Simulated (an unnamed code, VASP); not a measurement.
## PtS: VASP beside the unnamed code

```
Pt S
1.0
     3.49446    0.00000    0.00000
     0.00000    3.49446    0.00000
     0.00000    0.00000    6.11629
Pt S
2 2
Cartesian
  0.1123 1.7994 0.0213
  1.7274 0.0286 3.0617
  0.0041 -0.0568 1.5447
  -0.0660 -0.0155 4.6004
```

Change from the starting cell: atoms moved at random, drawn with an rms of 0.05 Å.

Alike in both runs: task single point; functional PBE; k mesh 8 × 8 × 5; occupations fermi-dirac, width 0.05 eV; no spin polarisation.

```csv
,VASP,unnamed code
version,VASP 6.6.1,unnamed code
potentials or method,"VASP PAW PBE potentials, release 64 (Pt, S)",unnamed-code PAW
plane-wave cutoff (eV),520,420
valence electrons in the cell,32,48
```

VASP gave:

- gap on the k mesh at the Fermi level (eV): 0.38
- least direct gap on the mesh (eV): 0.38
- pressure (GPa): 2.8
- largest component of the traceless stress (GPa): 2.28
- rms of the force components (eV/Å): 0.922

Which values does the unnamed code return?

gap on the k mesh at the Fermi level (eV): 0.45; least direct gap on the mesh (eV): 0.45; pressure (GPa): 3.1; largest component of the traceless stress (GPa): 2.30; rms of the force components (eV/Å): 0.922.

Atom by atom the forces differ by 0.002 eV/Å (rms over components). The functional is the same, so the differences come from potentials, cutoffs and numerics. The two sets of potentials don't hold the same shells in valence.

Caveats: spin-orbit coupling is left out, which moves the levels of the heavy elements; an odd mesh through Γ misses points on the zone boundary, where band edges often lie (VASP); odd divisions of the mesh miss points on the zone boundary, where band edges often lie, so the gap on the mesh can be too wide (unnamed code).

Run times:

- unnamed code: 15 s of wall time on 2 threads of an Arm Neoverse V1, started by `dft run input.yaml --threads 2 --pin off --max-ram 5120MiB --backend cpu --events-out ev --progress --plain --runs-dir out`.

Each run was timed once on a host shared with other jobs, which can slow it. A run may also have computed things that aren't shown. The unnamed code was a development build. These times show the scale of the cost.
